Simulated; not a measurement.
The system is Si.

```
Si
1.0
     2.66225   -0.03624   -0.00683
    -1.36251    2.23176    0.04190
    -0.00643    0.04182    2.48776
Si
1
Direct
  0.00000 0.00000 0.00000
```

This isn't the form of Si at room conditions, which is diamond.

The cell isn't the ideal one: cell sheared at random, sigma 0.03, atoms nudged by 0.01 Å.

Base run:

* Program: an electronic-structure code
* Functional: RPBE
* Potentials or basis: built-in PAW
* Cutoff: 420 eV (not typed: the program's choice for these potentials)
* k mesh: 12 × 12 × 11
* Occupations: fermi-dirac, width 0.05 eV
* Spin: no spin polarisation

Its results: band gap on the k mesh none (metal or under the smearing width); pressure 4.9 GPa.

Question: The run is repeated on the same cell with these changes: functional from RPBE to PBEsol. What comes out?

Answer: Band gap on the k mesh none (metal or under the smearing width); pressure 0.9 GPa.

PBEsol binds more tightly than RPBE, so the same cell stands under less pressure.

Caveats: the PAW data sets come from PBE, with cores solved anew for the run's functional, which leaves a small shift of forces and pressure.

Wall-clock times: RPBE band structure, 6.2 s; PBEsol band structure, 6.8 s. They ran on 2 threads of Intel Xeon at 2.7 GHz. The times give a sense of scale, and aren't a controlled comparison. The hosts were shared with other jobs. The program was a development build.
